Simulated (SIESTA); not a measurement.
## NiPt under changes of volume

One of the cells (13.139 Å³/atom); the others are scaled copies at fixed shape and fractional positions:

```xyz
2
Lattice="2.7099 0.0000 0.0000 0.0000 2.7099 0.0000 0.0000 0.0000 3.5783" Properties=species:S:1:pos:R:3 pbc="T T T"
Pt    0.0000    0.0000    0.0000
Ni    1.3550    1.3550    1.7892
```

The cell comes from a database or a generator and needn't be the stable form of this composition.

| Item | Value |
| --- | --- |
| Program | SIESTA 5.4.2 |
| Functional | LDA |
| Potentials or basis | PseudoDojo 0.4 standard (LDA files) |
| Basis | DZP (energy shift 0.003 Ry; two zetas on semicore shells) |
| Grid cutoff | 800 Ry |
| Energy shift | 0.003 Ry |
| k mesh | 8 × 8 × 6 |
| Occupations | fermi-dirac, width 0.05 eV |
| Spin | collinear spin, ferromagnetic start |
| Starting moments | [0.0, 1.0] μB |

```tsv
volume (Å³/atom)	energy over the lowest point (meV/atom)	pressure (GPa)	moment (μB per cell)
12.351	4.17	5.3	0.90
12.614	0.00	-0.6	1.01
12.876	5.29	-6.0	1.07
13.139	19.14	-10.9	1.10
13.402	40.47	-15.0	1.13
13.665	68.39	-18.8	1.15
13.928	?	?	?
```

Q: What does the run at 13.928 Å³/atom give?

A: Energy over the lowest point 102.03 meV/atom; pressure -21.9 GPa; moment 1.18 μB per cell.

Worked out: A Birch-Murnaghan fit of order 3 (a polynomial in V^(-2/3)) to the other rows has its minimum at 12.59 Å³/atom with B0 = V·E''(V) = 282 GPa and B' = 4.9 at fixed shape and positions, which overstates the stiffness. It gives 102.19 meV/atom at 13.928 Å³/atom, against the run's 102.03, and -dE/dV = -22.2 GPa, against -21.9. A parabola through the other rows of the moment, of slope -0.0932 μB per Å³/atom there, extrapolates to 1.13 μB, against the run's 1.18.

Energies are extrapolated to zero smearing.

Caveats: short orbitals over semicore shells can move pressures by several GPa; the basis of atomic orbitals isn't converged, which shifts pressures, moduli and gaps.

Timing: 7 timed runs behind this (LDA single point; inputs of 2 atoms) took 73 to 91 s of wall time each (median 78 s), on one thread of Arm Neoverse V2. Launch command of the longest: `siesta NiPt.fdf > NiPt.out 2>&1`. The hosts were shared with other jobs.
